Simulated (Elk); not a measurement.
**Compton profiles of Ta (Im-3m)**

```yaml
crystal:
  lattice:
    - [-1.65128, 1.65128, 1.65128]
    - [1.65128, -1.65128, 1.65128]
    - [1.65128, 1.65128, -1.65128]
  atoms:
    - { symbol: Ta, position: [0.00000, 0.00000, 0.00000] }
```

The conventional cell has a = 3.303 Å, b = 3.303 Å, c = 3.303 Å, α = 90.00°, β = 90.00°, γ = 90.00°. Around Ta (atom 1) lie 8 Ta at 2.86 Å.

Unless marked otherwise, the numbers come from PBEsol, all-electron APW+lo in Elk 11.2.3 with local patches, scalar-relativistic. k mesh 12×12×12, Fermi-Dirac smearing of 0.027 eV, RKmax 7.5. Cell and positions are as listed in the database, not relaxed.

The momentum density of the 27 electrons in bands (cores left out) is summed up to 8 bohr⁻¹ and integrated over planes: J(p) = ∬ ρ(p) d²p⊥, in electrons a cell per bohr⁻¹, impulse approximation, no correlation correction.

(1) What are the directional profiles (Cartesian directions)?

(2) How many electrons have |p| along the first direction under 4 bohr⁻¹?

Results:

(1) 

| p (bohr⁻¹) | J[100] | J[110] | J[111] |
| --- | --- | --- | --- |
| 0.00 | 5.894 | 6.344 | 6.386 |
| 0.25 | 6.165 | 6.153 | 6.137 |
| 0.50 | 5.632 | 5.497 | 5.522 |
| 0.75 | 5.043 | 4.743 | 4.820 |
| 1.00 | 3.649 | 3.897 | 3.742 |
| 1.25 | 3.037 | 2.930 | 2.913 |
| 1.50 | 2.201 | 2.215 | 2.282 |
| 1.75 | 1.743 | 1.759 | 1.755 |
| 2.00 | 1.450 | 1.467 | 1.456 |
| 2.25 | 1.294 | 1.267 | 1.265 |
| 2.50 | 1.114 | 1.126 | 1.136 |
| 2.75 | 1.017 | 1.022 | 1.024 |
| 3.00 | 0.945 | 0.948 | 0.949 |
| 3.25 | 0.889 | 0.887 | 0.887 |
| 3.50 | 0.827 | 0.827 | 0.825 |
| 3.75 | 0.765 | 0.765 | 0.765 |
| 4.00 | 0.700 | 0.702 | 0.701 |

(2) Twice the area under J[100] is 19.53 (the cutoff trims the planes, and the coarse grid in p adds an error of a per cent or so) of 27; the rest lies at higher momentum, in the tails that orthogonality to the cores and any tightly bound shells give, or beyond the cutoff.

Keep in mind: no spin-orbit coupling on heavy atoms; this read-out of Elk was held against a second program or published values on a few crystals only; momentum cutoff trims the tails of tight shells; anisotropy of a metal carries mesh noise.

Run time: the Elk run behind this took 36 s (wall time) on one thread of Arm Neoverse V2. The command was `OMP_NUM_THREADS=1 elk`. The host was shared with other jobs, which can slow a run.
